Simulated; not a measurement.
# A run on KThCuS3

```yaml
crystal:
  lattice:
    - [2.03815, -6.932, 0.0]
    - [2.03815, 6.932, 0.0]
    - [0.0, 0.0, 10.541]
  atoms:
    - { symbol: K, position: [0.2568, 0.7432, 0.25] }
    - { symbol: K, position: [0.7432, 0.2568, 0.75] }
    - { symbol: Th, position: [0.0, 0.0, 0.0] }
    - { symbol: Th, position: [0.0, 0.0, 0.5] }
    - { symbol: Cu, position: [0.46664, 0.53336, 0.75] }
    - { symbol: Cu, position: [0.53336, 0.46664, 0.25] }
    - { symbol: S, position: [0.0655, 0.9345, 0.75] }
    - { symbol: S, position: [0.9345, 0.0655, 0.25] }
    - { symbol: S, position: [0.37281, 0.62719, 0.9339] }
    - { symbol: S, position: [0.62719, 0.37281, 0.4339] }
    - { symbol: S, position: [0.62719, 0.37281, 0.0661] }
    - { symbol: S, position: [0.37281, 0.62719, 0.5661] }
kpoints:
  mp_grid: { grid: [0, 7, 3] }
scf:
  occupations: { method: fermi_dirac, width: 0.02 }
  max_iter: 75
hamiltonian:
  xc: pbe
  pseudopotentials: { kind: paw }
output:
  forces: true
  stress: true
  populations: true
  efg:
    quadrupole_moments_barn: { K: 0.0603, Cu: -0.22, S: -0.0694 }
    contact_densities: true
```

```sh
dft run input.yaml --threads 1 --pin off --max-ram 3072MiB --backend cpu --events-out ev --progress --plain --runs-dir out
```

Q: What happens when this input is run?

A: The program refused the input. The input holds a mesh with a zero. The program says:

```
Error: invalid value for `kpoints.mp_grid.grid`: each dimension must be in 1..=255
```

Against a sound input the change was `kpoints.mp_grid.grid`: [7, 7, 3] → [0, 7, 3]; `scf.max_iter`: not typed → 75.

With the sound settings the run converges and gives V_zz (10²¹ V/m²) K -0.43 (η 0.60), Th -14.82 (η 0.78), Cu -0.69 (η 0.15), S7 5.72 (η 0.70), S9 6.28 (η 0.11); a site carries the number of its first atom in the input. Spin–orbit coupling is left out, which shifts gradients on Th by tens of per cent.
